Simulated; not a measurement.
# SiO2 (P3_221): further runs, part 2 of 2

## Step 4: Single point, PBE

Contents of input.yaml:

```yaml
crystal:
  lattice:
    - [4.9165578074, 0.0, 0.0]
    - [-2.4582789037, 4.2578639604, 0.0]
    - [0.0, 0.0, 5.4316252501]
  atoms:
    - { symbol: Si, position: [0.46879823, 0.0, 0.6666666667] }
    - { symbol: Si, position: [0.53120177, 0.53120177, 0.0] }
    - { symbol: Si, position: [0.0, 0.46879823, 0.3333333333] }
    - { symbol: O, position: [0.73143979, 0.14453836, 0.4521804] }
    - { symbol: O, position: [0.85546164, 0.58690143, 0.1188470667] }
    - { symbol: O, position: [0.41309857, 0.26856021, 0.7855137333] }
    - { symbol: O, position: [0.26856021, 0.41309857, 0.2144862667] }
    - { symbol: O, position: [0.58690143, 0.85546164, 0.8811529333] }
    - { symbol: O, position: [0.14453836, 0.73143979, 0.5478196] }
hamiltonian:
  xc: pbe
  pseudopotentials: { kind: paw }
kpoints:
  mp_grid: { grid: [2, 2, 2] }
scf:
  occupations: { method: fermi_dirac, width: 0.05 }
output:
  forces: true
  stress: true
  eigenvalues: true
```

Potentials or basis: built-in PAW.

Launch:

```sh
$ dft run input.yaml --threads 4 --pin off --max-ram 11264MiB --backend cpu --events-out ev --progress --plain --runs-dir out
```

Standard output:

```text
Warning: RAYON_NUM_THREADS=4 ignored (pool sized by the plan → 4); use --threads N
Engine: dft, aarch64-unknown-linux-gnu
Pseudopotentials: kind: paw
Pseudopotential: Si, paw, valence charge 4, recommended cutoff 420 eV (normal), Si.paw
Pseudopotential: O, paw, valence charge 6, recommended cutoff 420 eV (normal), O.paw
Functional definition: PBE
  parameter kappa = 0.804
  parameter beta = 0.06672455060314922
  exchange = pbe_x(kappa = kappa, mu = beta*pi^2/3)
  correlation = pbe_c(beta = beta)
Crystal: 9 atoms, lattice volume = 113.706 Å³
Basis set: ecut = 420 eV, 2209 PW (Γ), exchange–correlation on 72×72×80 points (8 copies of the dense FFT grid, shifted against one another)
Bands: 33, of which v1, the nominal top of the filled ones, is band 24 counted from 1 (23 counted from 0)
Symmetry: 6 space group operations
Space group: P3221 (ITA 154), of the structure as read, at distance tolerance 4.8e-5 Å
k-points: 4 of 8
Non-local potential: Si, projectors of the file, l = 0: 2, l = 1: 2, l = 2: 2
Non-local potential: O, projectors of the file, l = 0: 2, l = 1: 2, l = 2: 1
PAW form: soft (Blöchl's): semilocal exchange-correlation on the pseudo side does not see the compensation charge
PAW one-centre angular grid: Si, 110 points (default); XC on 64 Gauss nodes
PAW one-centre angular grid: O, 110 points (default); XC on 64 Gauss nodes
Initial density: superposition of atomic densities (neutral atoms: chi_scale 0, normalization atom), corrected by the library's trained network
Initial wavefunctions: pseudopotential atomic-orbital guess
Functional: x = pbe(κ = 0.804, μ = 0.2195149727645171), c = pbe(β = 0.06672455060314922)
SCF iter   1: F=—  HF=-5322.145303 eV  |F-HF|=—  |Δ(HF+E_count)|=         —  Δρ=1.33e-3  dr2=9.86e-4  ethr=1.77e-3  ⟨swp⟩=6.8  Hψ=705  notcnv=0  defer=4
preconditioner: auto → Resta (q_TF=auto, 2.363 Å⁻¹)  ε∞=3.0  [insulator: Δε(μ)=5.977 eV  Ē_g=16.959 eV  σ=0.050 eV  W_gap=1.00  n_scr=22 (ndim 8)  ℏωp=24.1 eV  f_vac=0.112  D(μ)=0.00/eV (n_scr^D=0)  ε∞_Penn≈3.0]
SCF iter   2: F=—  HF=-5322.147812 eV  |F-HF|=—  |Δ(HF+E_count)|=   2.51e-3  Δρ=5.89e-4  dr2=1.32e-4  ethr=2.05e-6  ⟨swp⟩=2.8  Hψ=270  notcnv=0  defer=6
SCF iter   3: F=—  HF=-5322.148297 eV  |F-HF|=—  |Δ(HF+E_count)|=   4.84e-4  Δρ=1.98e-4  dr2=2.29e-5  ethr=2.75e-7  ⟨swp⟩=2.0  Hψ=186  notcnv=0  defer=2
automatic band count: iteration 3 solves 31 bands in place of 33: the levels show a gap, and the empty bands left out lie too high to hold charge; the band table lists the bands solved (type scf.n_extra_bands for more)
SCF iter   4: F=—  HF=-5322.148348 eV  |F-HF|=—  |Δ(HF+E_count)|=   5.16e-5  Δρ=4.35e-5  dr2=1.35e-6  ethr=4.77e-8  ⟨swp⟩=2.0  Hψ=207  notcnv=0  defer=2
SCF iter   5: F=—  HF=-5322.148350 eV  |F-HF|=—  |Δ(HF+E_count)|=   2.21e-6  Δρ=1.26e-5  dr2=2.21e-7  ethr=2.81e-9  ⟨swp⟩=2.5  Hψ=216  notcnv=0  defer=2
SCF iter   6: F=-5322.148351 eV  HF=-5322.148351 eV  |F-HF|=1.76e-8  |Δ(HF+E_count)|=   4.77e-7  Δρ=2.51e-6  dr2=6.80e-9  ethr=2.08e-10  ⟨swp⟩=8.2  Hψ=566  notcnv=0
SCF 1 converged in 6 iterations: F = -5322.148351 eV  dr2 = 6.80e-9
SCF converged after 6 iterations
Free energy (F): -5322.148351 eV
Harris-Foulkes:  -5322.148351 eV  (|F-HF|=1.76e-8)
Internal energy: -5322.148351 eV  (E = F + TS)
E sigma→0 (E₀):  -5322.148351 eV
Fermi energy:    5.482104 eV
--- Per-component energies (eV) ---
  E_band       = -206.535723
  E_kinetic    = 1209.535356
  E_local      = -2955.516383  (includes V_loc(G=0)·N_el)
  E_nonlocal   = 361.131505
  E_hartree    = 1060.253554
  E_xc         = -613.361557
  E_vxc        = -712.024068  (∫ρ·V_xc dr)
  E_paw        = -2494.109325  (= ΣΔE_a)
  E_vpaw       = -230.185912  (= ΣTr[D̂ρ^β])
  E_aug_tail   = 0.015654  (compensation charges beyond the density's cutoff)
  E_ewald      = -1890.097155
  E_smearing   = -0.000000  (= −TS)
  E_closure    = -0.000000  (closes the sum)
  Σ components = -5322.148351   (vs F -5322.148351, Δ=0.00e0)
--- Forces (eV/Å), atoms counted from 1 ---
  atom   1  Si     0.05160631    -0.00000000     0.00000000
  atom   2  Si    -0.02580315    -0.04469237    -0.00000000
  atom   3  Si    -0.02580315     0.04469237     0.00000000
  atom   4  O      0.13985339    -0.20700323    -0.13914765
  atom   5  O      0.10934336     0.22461820    -0.13914765
  atom   6  O     -0.24919675    -0.01761497    -0.13914765
  atom   7  O      0.10934336    -0.22461820     0.13914765
  atom   8  O      0.13985339     0.20700323     0.13914765
  atom   9  O     -0.24919675     0.01761497     0.13914765
  max |Σ_I F_I| component: 1.39e-16 eV/Å
--- Stress (GPa, compression-positive) ---
        5.591958       0.000000       0.000000
        0.000000       5.591958       0.000000
        0.000000       0.000000       5.447187
  P = ⅓ Tr σ = 5.5437 GPa (55.437 kbar)
--- Band table (eV) ---
  k-point 0: bands = ["-16.8903", "-15.3772", "-15.3772", "-14.7229", "-14.6995", "-14.6995", "-5.7093", "-5.7093", "-2.8953", "-2.8671", "-2.6850", "-2.6850", "-0.4180", "-0.4180", "-0.1783", "0.0553", "1.0288", "1.0288", "1.0552", "1.4923", "1.4923", "1.8164", "2.1914", "2.1914", "8.4407", "11.7889", "11.7889", "12.2284", "12.2284", "13.4480", "14.1202"]
  k-point 1: bands = ["-16.4285", "-16.4285", "-14.7500", "-14.7192", "-14.7192", "-14.6786", "-6.7953", "-3.7271", "-3.7271", "-3.0545", "-3.0545", "-2.1052", "-0.2039", "-0.2039", "-0.1271", "0.5054", "0.5054", "0.6916", "0.6916", "0.9843", "1.3058", "2.2803", "2.2803", "2.4040", "10.3883", "10.3883", "11.5474", "12.1938", "12.1938", "13.1447", "14.0793"]
  k-point 2: bands = ["-16.4020", "-15.9283", "-15.3239", "-14.7966", "-14.7588", "-14.7282", "-5.8538", "-4.8426", "-3.3457", "-2.8936", "-2.8761", "-2.0671", "-0.5701", "-0.4012", "-0.1602", "0.2391", "0.4223", "0.7613", "0.8529", "1.4010", "1.4794", "1.7293", "2.2247", "2.4597", "10.7030", "11.4485", "12.1481", "12.2012", "13.0282", "13.0855", "13.7417"]
  k-point 3: bands = ["-16.3358", "-15.8957", "-15.4470", "-14.8166", "-14.7490", "-14.7210", "-5.6994", "-4.7306", "-3.8620", "-2.7694", "-2.5072", "-2.3982", "-0.6828", "-0.6701", "0.0851", "0.3978", "0.4394", "0.9563", "1.2349", "1.3598", "1.6211", "1.6570", "1.9018", "2.3139", "11.3175", "11.8100", "12.1498", "12.3221", "12.6782", "12.9423", "13.1531"]
```

Wall time 0.42 s (4 threads of Arm Neoverse V2, shared host); peak memory 0.33 GiB.

Results:

- Free energy: -5322.1484 eV
- Pressure: 5.5 GPa
- Largest force: 0.286 eV/Å
- Band gap on the k mesh: 5.98 eV, indirect (least direct gap 6.25 eV)

Forces on the atoms (eV/Å):
```
Si   0.052  0.000  0.000
Si  -0.026 -0.045  0.000
Si  -0.026  0.045  0.000
O    0.140 -0.207 -0.139
O    0.109  0.225 -0.139
O   -0.249 -0.018 -0.139
O    0.109 -0.225  0.139
O    0.140  0.207  0.139
O   -0.249  0.018  0.139
```

Caveat: the k mesh is coarse (spacing up to 0.74 Å⁻¹), so the values aren't converged; the pressure holds a Pulay correction of +0.6 GPa for the finite cutoff. A k mesh can miss the band edges.

## Step 5: The runs side by side

```csv
task,level,cell,k mesh,mesh quality,gap on the mesh (eV),pressure (GPa),relaxed volume (Å³/atom)
relaxation of cell and atoms,PBEsol,relaxed,6 × 6 × 5,not flagged,5.72,0.0,12.82
relaxation of cell and atoms,BLYP+D3(BJ),relaxed,6 × 6 × 5,not flagged,5.97,0.0,12.36
single point,PBE,as given,2 × 2 × 2,coarse,5.98,5.5,-
```

Alike in all rows: potentials or basis built-in PAW; no spin polarisation; cutoff (eV) 420; smearing fermi-dirac 0.05 eV.

Caveats: some runs use coarse meshes; odd divisions of the mesh miss points on the zone boundary, where band edges often lie, so the gap on the mesh can be too wide (some runs); the plane-wave basis is chosen anew once the cell has moved, so the energies of steps on either side of that aren't comparable (some runs); the PAW data sets come from PBE, with cores solved anew for the run's functional, which leaves a small shift of forces and pressure (some runs).

Absolute energies hang on the potentials; compare differences alone.
